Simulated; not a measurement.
The system is Ca2AsI.

```xyz
4
Lattice="2.1985 1.2693 7.4300 -2.1985 1.2693 7.4300 0.0000 -2.5386 7.4300" Properties=species:S:1:pos:R:3 pbc="T T T"
I     0.0000    0.0000    0.0000
As    0.0000    0.0000   11.1450
Ca    0.0000    0.0000   17.1343
Ca    0.0000    0.0000    5.1557
```

Base run:

| Item | Value |
| --- | --- |
| Program | unnamed code |
| Functional | HSE06 |
| Potentials or basis | built-in PAW |
| Cutoff | 420 eV (not typed: the program's choice for these potentials) |
| k mesh | 4 × 4 × 4 |
| Occupations | fermi-dirac, width 0.05 eV |
| Spin | no spin polarisation |

Its results: band gap on the k mesh 2.25 eV, indirect (least direct gap 2.62 eV); pressure 0.1 GPa; largest force 0.060 eV/Å.

Task: The run is repeated on the same cell with these changes: functional from HSE06 to r2SCAN0; cutoff from 420 eV (not typed: the program's choice for these potentials) to 500 eV (not typed: the program's choice for these potentials). What comes out?

Result: Band gap on the k mesh 3.15 eV, indirect (least direct gap 3.53 eV); pressure -0.1 GPa; largest force 0.072 eV/Å.

Caveats: spin-orbit coupling is left out, which moves the levels of the heavy elements; the PAW data sets come from PBE, with cores solved anew for the run's functional, which leaves a small shift of forces and pressure; the thresholds are loose for stress.

Wall-clock times with 4 atoms in the input: HSE06 band structure, 8 min; r2SCAN0 band structure, 11 min. They ran on 2 threads of Arm Neoverse V2. Launch command: `dft run input.yaml --threads 2 --pin off --max-ram 5632MiB --backend cpu --events-out ev --progress --plain --runs-dir out`. The times give a sense of scale, and aren't a controlled comparison. The hosts were shared with other jobs. The program was a development build.
